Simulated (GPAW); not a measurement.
The system is NdN.

```
Nd N
1.0
     0.00000    2.56600    2.56600
     2.56600    0.00000    2.56600
     2.56600    2.56600    0.00000
Nd N
1 1
Direct
  0.50000 0.50000 0.50000
  0.00000 0.00000 0.00000
```

Base run:

| Property | Result |
| --- | --- |
| Program | GPAW 26.7.0 |
| Functional | PBE |
| Potentials or basis | GPAW PAW data sets (gpaw-data 1.2.1) |
| Cutoff | 800 eV |
| Basis | pw |
| k mesh | 7 × 7 × 7 |
| Occupations | fermi-dirac, width 0.05 eV |
| Spin | collinear spin, ferromagnetic start |
| Starting moments | [3.0, 0.0] μB |

Its results: band gap on the k mesh none (metal or under the smearing width); pressure -6.1 GPa; net moment 3.00 μB per cell; site moments Nd +2.93; N -0.11 μB.

Q: The run is repeated on the same cell with these changes: functional from PBE to r2SCAN; cutoff from 800 eV to 600 eV; moments at the start from [3.0, 0.0] to [4.0, 0.0]. What comes out?

A: Band gap on the k mesh none (metal or under the smearing width); pressure -9.3 GPa; net moment 3.00 μB per cell; site moments Nd +2.96; N -0.11 μB.

Caveats: one-centre terms of the f shell are cut off; the magnetic or orbital state may not be the lowest; spin-orbit coupling is left out, which moves the levels of the heavy elements; without U or exact exchange the f levels are misplaced, which can close gaps and shift moments and volumes; the density grid can change from cell to cell, which puts small steps into energies and stress (some runs); the cutoff is short for stress and forces, so pressures can be off by a GPa or more (some runs); the PAW data sets were made with another functional, which shifts forces and pressure a little (some runs).

Wall time of the runs with 2 atoms in the input: PBE single point, 56 s; r2SCAN single point, 1.8 min. They ran on one thread of Arm Neoverse V1. This isn't a like-for-like benchmark. The hosts were shared with other jobs, which can slow a run.
